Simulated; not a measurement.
## AgO: the change of pressure and energy above given cell with volume ratio

Results calculated with an electronic-structure code, not measured. Plane-wave density functional theory, PAW datasets, Gaussian smearing 0.05 eV: equation of state, the given cell scaled in volume with shape and atoms relaxed at each volume.

The cell before it is scaled or strained:
```
cell vectors (Å)
   2.2707    -2.2671     0.3048
   2.2707     2.2671     0.3048
  -0.7363     0.0000     5.4444
atoms (fractions of the cell vectors)
Ag  0.00000  0.50000  0.00000
Ag  0.50000  0.00000  0.50000
O   0.99980  0.00020  0.25000
O   0.00020  0.99980  0.75000
```

Settings of every row: paw set soft_2; functional PBEsol; spin treatment none; moment partition spheres; spin axis none; wave cutoff 420 eV; k mesh 10x10x6; symmetry use detected.

Atom hubbard u: 0 on all atoms.

```
row  volume ratio  V (Å³/atom)  pressure (GPa)  energy above given cell (meV per atom)
  1          0.96       13.697            5.03                                    8.64
  2          0.98       13.983               ?                                       ?
  3             1       14.268          -0.004                                       0
  4          1.02       14.553          -2.201                                       2
  5          1.04       14.839          -4.167                                    7.71
```

Question: what pressure and energy above given cell should row 2 give?

Worked fit of pressure. Take u = (V_r/V)^(2/3) − 1 with V_r = 14.411 Å³ an atom, which is twice the finite (Eulerian) strain; such expansions in the strain, on which the Birch-Murnaghan equation of state is built, carry the rest volume and the bulk modulus. The shown rows have u = 0.03446, 0.00667, -0.00652, -0.01932. Least squares give pressure = −1.1307 + 165.077 × u + 398.65 × u² GPa; a straight line predicts inner rows, each left out in turn, worse (root mean square 0.18 against 0.022 GPa). The rows lie off it by -0.001, 0.008, -0.011, 0.004 (root mean square 0.0071 GPa). The pressure vanishes at u = 0.0067, or V = 14.27 Å³ an atom, and there the bulk modulus with shape and atoms relaxed is B = −V dP/dV = (2/3)(1 + u) dP/du = 114 GPa. The withheld row has u = 0.0203, so the fit gives −1.1307 + 165.077 × (0.0203) + 398.65 × (0.0203)² = 2.385 GPa.

The calculation gave 2.42 GPa. The fit lies 0.035 GPa (1.4 % of the value, 0.38 % of the column's range) below it; its largest miss of a shown row is 0.011 GPa.

Worked fit of energy above given cell. Take u = (V_r/V)^(2/3) − 1 with V_r = 14.411 Å³ an atom, which is twice the finite (Eulerian) strain; such expansions in the strain, on which the Birch-Murnaghan equation of state is built, carry the rest volume and the bulk modulus. The shown rows have u = 0.03446, 0.00667, -0.00652, -0.01932. Least squares give energy above given cell = 0.52 − 153.75 × u + 11299.7 × u² meV per atom; a straight line predicts inner rows, each left out in turn, worse (root mean square 5 against 0.0067 meV per atom). All shown rows lie on it to the printed digit. Its lowest point lies at u = 0.0068, or V = 14.27 Å³ an atom, and the curvature there gives the bulk modulus with shape and atoms relaxed, B = (4/9)(1 + u)² E″(u)/V = 114 GPa. The withheld row has u = 0.0203, so the fit gives 0.52 − 153.75 × (0.0203) + 11299.7 × (0.0203)² = 2.06 meV per atom.

The calculation gave 2.09 meV per atom. The fit lies 0.03 meV per atom (1.4 % of the value, 0.35 % of the column's range) below it; its largest miss of a shown row is 0.00 meV per atom.

Wall times with 4 atoms in the input, where recorded: PBEsol fixed-volume relaxation (4 runs), 24 s each; PBEsol single point, 30 s. They ran on 4 threads (processor not recorded). This isn't a like-for-like benchmark. The program was a development build.
